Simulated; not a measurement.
# LaPd3: pressure against volume

The task here is to estimate one member of a computed series from the others.

Program: an electronic-structure code. Level of theory: DFT PBEsol, scalar-relativistic. These are calculated values, not measurements.

## The starting structure

The structure is cubic, space group Pm-3m (No. 221). The conventional cell has a = 4.228 Å, b = 4.228 Å, c = 4.228 Å, α = 90.00°, β = 90.00°, γ = 90.00°. Around La (site symmetry m-3m) lie 12 Pd at 2.99 Å. Around Pd (site symmetry 4/mmm) lie 4 La at 2.99 Å and 8 Pd at 2.99 Å.

As a file:

```xyz
4
Lattice="4.2280 0.0000 0.0000 0.0000 4.2280 0.0000 0.0000 0.0000 4.2280" Properties=species:S:1:pos:R:3 pbc="T T T"
La    0.0000    0.0000    0.0000
Pd    0.0000    2.1140    2.1140
Pd    2.1140    0.0000    2.1140
Pd    2.1140    2.1140    0.0000
```

Atoms are numbered in the order of the input: La1, Pd2, Pd3, Pd4.

Set-up of the first run:

input.yaml

```yaml
crystal:
  lattice:
    - [4.1708578601, 0.0, 0.0]
    - [0.0, 4.1708578601, 0.0]
    - [0.0, 0.0, 4.1708578601]
  atoms:
    - { symbol: La, position: [0.0, 0.0, 0.0] }
    - { symbol: Pd, position: [0.0, 0.5, 0.5] }
    - { symbol: Pd, position: [0.5, 0.0, 0.5] }
    - { symbol: Pd, position: [0.5, 0.5, 0.0] }
kpoints:
  mp_grid: { grid: [9, 9, 9] }
  band_path:
    path:
      - [0.0, 0.0, 0.0]
      - [0.0, 0.5, 0.0]
      - [0.5, 0.5, 0.0]
      - [0.0, 0.0, 0.0]
      - [0.5, 0.5, 0.5]
      - [0.0, 0.5, 0.0]
      - [0.5, 0.5, 0.5]
      - [0.5, 0.5, 0.0]
    npoints: 5
scf:
  occupations: { method: fermi_dirac, width: 0.03 }
hamiltonian:
  xc: pbesol
  pseudopotentials: { kind: all_electron, lapw: { basis_error: 0.001 } }
output:
  forces: true
  stress: true
  eigenvalues: true
```

Command:

```console
$ dft run input.yaml --threads 1 --pin off --max-ram 4096MiB --backend cpu --events-out ev --progress --plain --runs-dir out
```

Steps of the session up to this table: Volume × 0.96, LAPW; Volume × 0.96, PAW; Volume × 0.96, crystal datasets; Volume × 0.99, LAPW; Volume × 0.99, PAW; Volume × 0.99, crystal datasets; Volume × 1.02, LAPW; Volume × 1.02, PAW; Volume × 1.02, crystal datasets; Volume × 1.06, LAPW; Volume × 1.06, PAW; Volume × 1.06, crystal datasets.

One of the session's tables, all rows but one given; the rest of the session is left out.

| method | volume (Å³/atom) | pressure (GPa) |
| --- | --- | --- |
| LAPW | 18.139 | -1.84 |
| LAPW | 18.706 | -5.27 |
| LAPW | 19.273 | -8.09 |
| LAPW | 20.029 | -11.10 |
| PAW | 18.139 | -1.82 |
| PAW | 18.706 | ? |
| PAW | 19.273 | -8.07 |
| PAW | 20.029 | -11.09 |
| crystal datasets | 18.139 | -1.84 |
| crystal datasets | 18.706 | -5.27 |
| crystal datasets | 19.273 | -8.09 |
| crystal datasets | 20.029 | -11.10 |

Estimate the missing values for PAW, 18.706.

**Answer.** pressure (GPa): -5.26. In the column «pressure (GPa)» it lies between crystal datasets, 18.706 (-5.27) and LAPW, 18.139 (-1.84).

Limits of these values: Warnings in the runs' records: gradients without spin orbit, crystal datasets made.

Cost: 12 timed runs behind this (inputs of 4 atoms) needed 8.2 to 71 s of wall time each (median 20 s), on one thread of Arm Neoverse V1. The hosts were shared, so the times are rough. The program was a development build.
